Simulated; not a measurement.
# InGaP2: equilibrium cell

Method: plane-wave DFT with PAW (420 eV, 500 eV for r²SCAN). Each run relaxes cell and atoms to zero pressure from this start:

```cif
data_structure
_symmetry_space_group_name_H-M 'P 1'
_symmetry_Int_Tables_number 1
_cell_length_a 7.0353
_cell_length_b 7.0353
_cell_length_c 7.0353
_cell_angle_alpha 33.497
_cell_angle_beta 33.497
_cell_angle_gamma 33.497
_cell_volume 94.46
loop_
_atom_site_label
_atom_site_type_symbol
_atom_site_fract_x
_atom_site_fract_y
_atom_site_fract_z
_atom_site_occupancy
In1 In 0.50025 0.50025 0.50025 1
Ga1 Ga 0.00022 0.00022 0.00022 1
P1 P 0.11958 0.11958 0.11958 1
P2 P 0.62996 0.62996 0.62996 1
```

```
Γ-centred k-mesh : 12×12×12
occupation rule  : Gaussian smearing, 0.02 eV
spin treatment   : unpolarised
```

Lengths are those of the conventional cell, space group R3m.

Q: Order by relaxed volume, smallest first.
A. PBEsol, D4
B. r2SCAN, none
C. PBEsol, D3(BJ)+ATM
D. PBEsol, D3(BJ)
E. r2SCAN, rVV10
F. PBEsol, none

A: D (22.11 Å³/atom), C (22.17 Å³/atom), A (22.29 Å³/atom), F (22.72 Å³/atom), E (22.76 Å³/atom), B (22.98 Å³/atom).

| dispersion correction | a (Å) | c (Å) | volume (Å³/atom) | gap on mesh (eV) |
| --- | --- | --- | --- | --- |
| PBEsol, none | 3.999 | 19.686 | 22.72 | 0.66 |
| PBEsol, D3(BJ) | 3.961 | 19.521 | 22.11 | 0.78 |
| PBEsol, D3(BJ)+ATM | 3.965 | 19.539 | 22.17 | 0.77 |
| PBEsol, D4 | 3.972 | 19.571 | 22.29 | 0.75 |
| r2SCAN, none | 4.014 | 19.765 | 22.98 | 1.08 |
| r2SCAN, rVV10 | 4.000 | 19.707 | 22.76 | 1.11 |

Cost: 6 runs of about 21 core-minutes in all, on Intel Xeon Platinum 8375C (Ice Lake) (shared hosts).